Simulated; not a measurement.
All numbers below come from DFT PBE, scalar-relativistic, plane waves, PAW. Settings: cutoff 420 eV, Γ-centred meshes no coarser than 0.19 Å⁻¹ for metals and 0.3 Å⁻¹ for insulators (2π included), Gaussian smearing.

Temperature and zero-point effects are left out. Only the structures computed here compete, so a lower one can exist. The k mesh leaves about 4 meV/atom of noise in metals. No run is spin-polarised.

5 distinct structures were compared, and only named types are asked about.

(1) Which is lower for MgB2, the AlB2 or the fluorite structure, and by how much?

Results:

(1) The AlB2 structure, by 1796 meV/atom. It takes 9.6 Å³/atom against 12.4.

Run times: 10 of the runs behind this (PBE cell relaxation) took 11 to 98 s of wall time each (median 28 s), on 1 to 2 threads of various Arm Neoverse and Intel Xeon processors (where recorded). Some shared hosts; development build.
